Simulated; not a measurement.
# CuS: how the settings move a single-point run

Question: which choices in the input matter for CuS?

Computed with an electronic-structure code (reference: DFT, r2SCAN, all-electron LAPW, scalar-relativistic, unless a step's input says otherwise).

## (1) The starting structure

Symmetry: P6_3/mmc, No. 194, hexagonal system. The conventional cell has a = 3.343 Å, b = 3.343 Å, c = 6.180 Å, α = 90.00°, β = 90.00°, γ = 120.00°. Cu (site symmetry -6m2) is surrounded by 6 S at 2.47 Å. S (site symmetry -3m) has 6 Cu at 2.47 Å as nearest neighbours.

Coordinates:

```
CELL_PARAMETERS angstrom
3.34320 0.00000 0.00000
-1.67160 2.89530 0.00000
0.00000 0.00000 6.17982
ATOMIC_POSITIONS crystal
Cu 0.66667 0.33333 0.25000
Cu 0.33333 0.66667 0.75000
S 0.00000 0.00000 0.50000
S 0.00000 0.00000 0.00000
```

## (2) The reference run

File input.yaml:

```yaml
crystal:
  lattice:
    - [3.3432020598, 0.0, 0.0]
    - [-1.6716010299, 2.8952979137, 0.0]
    - [0.0, 0.0, 6.17982]
  atoms:
    - { symbol: Cu, position: [0.6666666667, 0.3333333333, 0.25] }
    - { symbol: Cu, position: [0.3333333333, 0.6666666667, 0.75] }
    - { symbol: S, position: [0.0, 0.0, 0.5] }
    - { symbol: S, position: [0.0, 0.0, 0.0] }
kpoints:
  mp_grid: { grid: [13, 13, 6] }
  band_path:
    path:
      - [0.0, 0.0, 0.0]
      - [0.5, 0.0, 0.0]
      - [0.3333333333, 0.3333333333, 0.0]
      - [0.0, 0.0, 0.0]
      - [0.0, 0.0, 0.5]
      - [0.5, 0.0, 0.5]
      - [0.3333333333, 0.3333333333, 0.5]
      - [0.0, 0.0, 0.5]
      - [0.5, 0.0, 0.5]
    npoints: 14
scf:
  occupations: { method: fermi_dirac, width: 0.03 }
hamiltonian:
  xc: r2scan
  pseudopotentials: { kind: all_electron, lapw: { basis_error: 0.001 } }
output:
  forces: true
  stress: true
  eigenvalues: true
  fatbands: true
  populations: true
  dos: { projected: true, de: 0.2, e_range: [-14, 8] }
```

Started as:

```console
$ dft run input.yaml --threads 1 --pin off --max-ram 4096MiB --backend cpu --events-out ev --progress --plain --runs-dir out
```

## (3) Changed: hubbard.sites [{species: Cu, l: d, u_eff: 3.0}], hubbard.double_counting amf

input.yaml, as its differences from that of step 2:

```diff
@@ -29,2 +29,3 @@
   pseudopotentials: { kind: all_electron, lapw: { basis_error: 0.001 } }
+  hubbard: { sites: [{ species: Cu, l: d, u_eff: 3.0 }], double_counting: amf }
 output:
@@ -33,4 +34,2 @@
   eigenvalues: true
-  fatbands: true
   populations: true
-  dos: { projected: true, de: 0.2, e_range: [-14, 8] }
```

## (4) Variant: preconditioner none

input.yaml, as its differences from that of step 2:

```diff
@@ -26,2 +26,3 @@
   occupations: { method: fermi_dirac, width: 0.03 }
+  mixing: { preconditioner: none }
 hamiltonian:
@@ -33,4 +34,2 @@
   eigenvalues: true
-  fatbands: true
   populations: true
-  dos: { projected: true, de: 0.2, e_range: [-14, 8] }
```

Q: Predict the outcome of this session. Wanted: for each run, ending; energy change; pressure; gap; force.

**Answer**, as computed:

| run | ending | energy change | pressure (GPa) | gap (eV) | force (eV/Å) | cycles | time |
| --- | --- | --- | --- | --- | --- | --- | --- |
| reference | converged | 0 | -1.3 | 0.00 | 0.00 | 10 | 1.7 min |
| 1: hubbard.sites [{species: Cu, l: d, u_eff: 3.0}], hubbard.double_counting amf | converged | -6.6 meV/atom (U changed: no physical gain or loss) | -1.3 | 0.00 | 0.00 | 11 | 1.8 min |
| 2: preconditioner none | converged | 0.0 meV/atom | -1.3 | 0.00 | 0.00 | 9 | 82 s |

Times don't compare one to one where runs were asked for different outputs or read a saved state (see the inputs); cycles may leave out searches for a lower state.

Residual by cycle in the longest SCF loop of each run; runs are numbered as in the table. The quantity is the density residual dr2, in eV.

| cycle | reference | run 1 | run 2 |
| --- | --- | --- | --- |
| 1 | 3.1 | 3.1 | 3.1 |
| 2 | 0.674 | 0.668 | 2.87 |
| 3 | 0.048 | 0.0444 | 0.591 |
| 4 | 0.286 | 0.281 | 0.164 |
| 5 | 0.00209 | 0.00255 | 3.0e-4 |
| 6 | 6.5e-4 | 0.00104 | 9.7e-6 |
| 7 | 1.2e-4 | 2.9e-4 | 3.6e-7 |
| 8 | 3.4e-6 | 1.0e-5 | 7.6e-8 |
| 9 | 4.5e-7 | 6.6e-7 | 9.9e-9 |
| 10 | 3.3e-8 | 6.9e-8 | - |
| 11 | - | 6.0e-9 | - |

**Reading.** «preconditioner none» leaves the energy as it was. A changed U is a change of model: its shifts are not errors of convergence.

Time and hardware: 3 timed runs behind this (inputs of 4 atoms) took 82 s to 1.8 min of wall time each, on one thread of Arm Neoverse V1. The hosts were shared, and the program was a development build.
